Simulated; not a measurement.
Predict the output of the script below (Python API).

`cssii3.yaml`
```yaml
crystal:
  lattice:
    - [4.242307, 2.449297, 3.691169]
    - [-4.242307, 2.449297, 3.691169]
    - [0.0, -4.898594, 3.691169]
  atoms:
    - { symbol: Cs, position: [0.001012, 0.001012, 0.001012] }
    - { symbol: Si, position: [0.462667, 0.462667, 0.462667] }
    - { symbol: I, position: [0.501876, 0.501876, 0.029384] }
    - { symbol: I, position: [0.501876, 0.029384, 0.501876] }
    - { symbol: I, position: [0.029384, 0.501876, 0.501876] }
  symmetry: { detect: false }
kpoints:
  mp_grid: { grid: [3, 3, 3] }
hamiltonian:
  xc: lda
scf:
  occupations: { method: fixed }
  eigensolver: { kind: davidson }
output:
  forces: true
basis:
  ecutwfc: "300 eV"
md:
  timestep: 1.0
  n_steps: 500
  ensemble: nvt_langevin
  temperature: 300.0
```

`convert_cssii3.py`
```python
"""Turn an input file for CsSiI3 into a chain of calls."""

import dft

calc = dft.Calculation.from_yaml("cssii3.yaml")
print(calc.to_python())
```

```console
$ python convert_cssii3.py
(
    az.Lattice.of(((4.242307, 2.449297, 3.691169), (-4.242307, 2.449297, 3.691169), (0.0, -4.898594, 3.691169)))
    .atom("Cs", (0.001012, 0.001012, 0.001012))
    .atom("Si", (0.462667, 0.462667, 0.462667))
    .atom("I", (0.501876, 0.501876, 0.029384))
    .atom("I", (0.501876, 0.029384, 0.501876))
    .atom("I", (0.029384, 0.501876, 0.501876))
    .symmetry(detect=False)
    .calculation()
    .basis(cutoff=300.0)
    .kpoints(3, 3, 3)
    .functional("lda")
    .occupations(method="fixed")
    .eigensolver(kind="davidson")
    .md(timestep=1.0, steps=500, ensemble="nvt_langevin", temperature=300.0)
    .forces()
)
```

The input is only written out: it wasn't run, and its settings aren't tested. The structure comes from a database and needn't be a stable phase.

Run time: the run behind this (5 atoms in its input) needed 0.4 s of wall time on one thread of Arm Neoverse V1. The host was shared with other jobs. The program was a development build.
